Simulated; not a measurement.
**What is wrong with this input? (CoO)**

The input below was meant for crystalline CoO, with PBE, plane waves and PAW.

```yaml
crystal:
  lattice:
    - [1.6022198417, 0.9250420569, 5.1329417806]
    - [-1.6022198417, 0.9250420569, 5.1329417806]
    - [0.0, -1.8500841138, 5.1329417806]
  atoms:
    - { symbol: Co, position: [0.99948773, 0.99948773, 0.99948773], spin: -2.27 }
    - { symbol: Co, position: [0.49949059, 0.49949059, 0.49949059], spin: 2.27 }
    - { symbol: O, position: [0.37549553, 0.37549553, 0.37549553], spin: -0.16 }
    - { symbol: O, position: [0.8755255, 0.8755255, 0.8755255], spin: 0.16 }
basis:
  ecutwfc: 420
kpoints:
  mp_grid: { grid: [12, 12, 12] }
hamiltonian:
  xc: pbe
scf:
  occupations: { method: fermi_dirac, width: 0.3 }
output:
  forces: true
  stress: true
  eigenvalues: true
  populations: true
magnetization:
  spin_polarized: true
```

Command:

```bash
dft run input.yaml --threads 1 --pin off --max-ram 2560MiB --backend cpu --events-out ev --progress --plain --runs-dir out
```

From the log (HF is the Harris–Foulkes energy, dr2 the density residual in eV):

```text
Symmetry: 6 space group operations
Space group: R3m (ITA 160), of the structure as read, at distance tolerance 3.6e-5 Å
k-points: 189 of 1728 (time reversal used)
Initial density: superposition of atomic densities
Starting moments: Σ|m| = 4.86 μB on 4 of 4 sites
Starting magnetic order: compensated ferrimagnet; no operation exchanges its spin sublattices
SCF iter   1: HF=-11382.513798 eV  Δρ=1.10e-1 (↑1.10e-1 ↓1.10e-1) dr2=1.50e1  dr2_m=6.93e-1  M=-0.000 μB ∫|m|=3.508 μB
spin=Collinear: Kerker preconditioning applied to the charge; magnetization (m = ρ↑ − ρ↓) channel mixes plain (no charge-response kernel on spin).
SCF iter   2: HF=-11382.878178 eV  Δρ=4.39e-2 (↑4.39e-2 ↓4.39e-2) dr2=2.82e0  dr2_m=1.59e-1  M=-0.000 μB ∫|m|=3.767 μB
SCF iter   3: HF=-11384.175378 eV  Δρ=1.96e-2 (↑1.96e-2 ↓1.96e-2) dr2=4.43e-1  dr2_m=2.89e-2  M=-0.000 μB ∫|m|=4.078 μB
SCF iter   4: HF=-11385.120148 eV  Δρ=2.01e-2 (↑2.01e-2 ↓2.01e-2) dr2=2.48e-1  dr2_m=8.85e-2  M=0.000 μB ∫|m|=4.337 μB
   ...
SCF iter  13: HF=-11385.514363 eV  Δρ=9.69e-6 (↑9.69e-6 ↓7.40e-6) dr2=4.19e-8  dr2_m=1.60e-8  M=-0.000 μB ∫|m|=4.603 μB
SCF iter  14: HF=-11385.514363 eV  Δρ=7.27e-6 (↑7.27e-6 ↓7.01e-6) dr2=4.60e-8  dr2_m=7.39e-9  M=-0.000 μB ∫|m|=4.603 μB
SCF iter  15: F=-11385.514363 eV  HF=-11385.514363 eV  Δρ=3.78e-6 (↑1.62e-6 ↓3.78e-6) dr2=1.09e-8  dr2_m=6.11e-10  M=-0.000 μB ∫|m|=4.603 μB
SCF 1 converged in 15 iterations: F = -11385.514363 eV  dr2 = 1.09e-8
SCF converged after 15 iterations
Magnetization: -0.0001 μB (23.0000 up, 23.0000 down)
Absolute magnetization: 4.6028 μB (∫|ρ↑−ρ↓|, with the PAW one-centre terms)
Per-site moments (μB) at R_I (Å): [(-1.9511, 0.7874), (1.9515, 0.7876), (-0.1211, 0.7876), (0.1210, 0.7874)]
Free energy (F): -11385.514363 eV
E sigma→0 (E₀):  -11384.944708 eV
Entropy (-TS):   -1.139311 eV (-284.828 meV/atom)
Fermi energy:    11.383919 eV
--- Forces (eV/Å), atoms counted from 1 ---
  atom   1  Co     0.00000000    -0.00000000     0.07280393
  atom   2  Co    -0.00000000    -0.00000000     0.06928554
  atom   3  O      0.00000000     0.00000000    -0.06790548
  atom   4  O      0.00000000     0.00000000    -0.07418448
--- Stress (GPa, compression-positive) ---
       -2.124671       0.000000       0.000000
       -0.000000      -2.124671      -0.000000
        0.000000      -0.000000      -0.333317
  P = ⅓ Tr σ = -1.5276 GPa (-15.276 kbar)
```

Task: Which fault does the input hold?
A. A smearing wider than the gap allows
B. Cartesian positions typed as fractional ones
C. Starting moments far too small
D. A Hubbard U on a shell that the atom lacks
E. A relaxation cut at too few steps

Result: A. The width is not small against the gap, so it moves electrons across it. The cure is a narrow smearing or fixed occupations.

The change to the input:

```diff
 scf:
-  occupations: { method: fermi_dirac, width: 0.3 }
+  occupations: { method: gaussian, width: 0.01 }
```

The mended run converges, with a pressure of -0.89 GPa, a largest force of 0.140 eV/Å, a gap on the mesh of 0.06 eV, site moments (μB) Co -2.07, Co +2.07, O -0.14, O +0.14. The faulty run's energy lay 26.8 meV per atom higher.

The mended run took 52 s on 1 thread of Intel(R) Xeon(R) Platinum 8488C (Sapphire Rapids), on a shared host, peak memory 0.73 GiB.

This zinc-blende form isn't the usual stable structure of the compound.